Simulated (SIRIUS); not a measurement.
# GeS under changes of volume

One of the cells (20.648 Å³/atom); the others are scaled copies at fixed shape and fractional positions:

```
Ge S
1.0
     1.93412   -5.52900    0.00000
     1.93412    5.52900    0.00000
     0.00000    0.00000    3.86175
Ge S
2 2
Direct
  0.13830 0.86170 0.25000
  0.86170 0.13830 0.75000
  0.35090 0.64910 0.25000
  0.64910 0.35090 0.75000
```

Measurements of this composition are mostly on another form, of space group No. 62.

```yaml
Program: SIRIUS 7.12.0
Functional: PBEsol
Potentials_or_basis: all-electron FP-LAPW
Cutoff: 202 eV
Basis: apw+lo standard
k_mesh: 7 × 7 × 7
Occupations: fermi-dirac, width 0.05 eV
Spin: no spin polarisation
```

```csv
volume (Å³/atom),energy over the lowest point (meV/atom),gap on the mesh (eV)
19.409,4.46,0.49
19.822,0.39,0.57
20.235,0.00,0.65
20.648,3.12,0.72
21.061,9.30,0.78
21.474,18.34,0.85
21.887,?,?
```

**Question.** What does the run at 21.887 Å³/atom give?

**Answer.** Energy over the lowest point 29.96 meV/atom; gap on the mesh 0.91 eV.

Worked out: A Birch-Murnaghan fit of order 3 (a polynomial in V^(-2/3)) to the other rows has its minimum at 20.07 Å³/atom with B0 = V·E''(V) = 67 GPa and B' = 3.5 at fixed shape and positions, which overstates the stiffness. It gives 29.98 meV/atom at 21.887 Å³/atom, against the run's 29.96. A straight line through the other rows of the gap, of slope 3.53 eV per unit of ln V, extrapolates to 0.92 eV, against the run's 0.91.

Energies are extrapolated to zero smearing.

Caveats: an odd mesh through Γ misses points on the zone boundary, where band edges often lie. Spin-orbit coupling on Ge is left out.

Timing: 7 timed runs behind this (PBEsol equation of state; inputs of 4 atoms) needed 4.2 to 5.1 min of wall time each (median 4.7 min), on 2 threads of Arm Neoverse V1. The hosts were shared, so the times are rough.
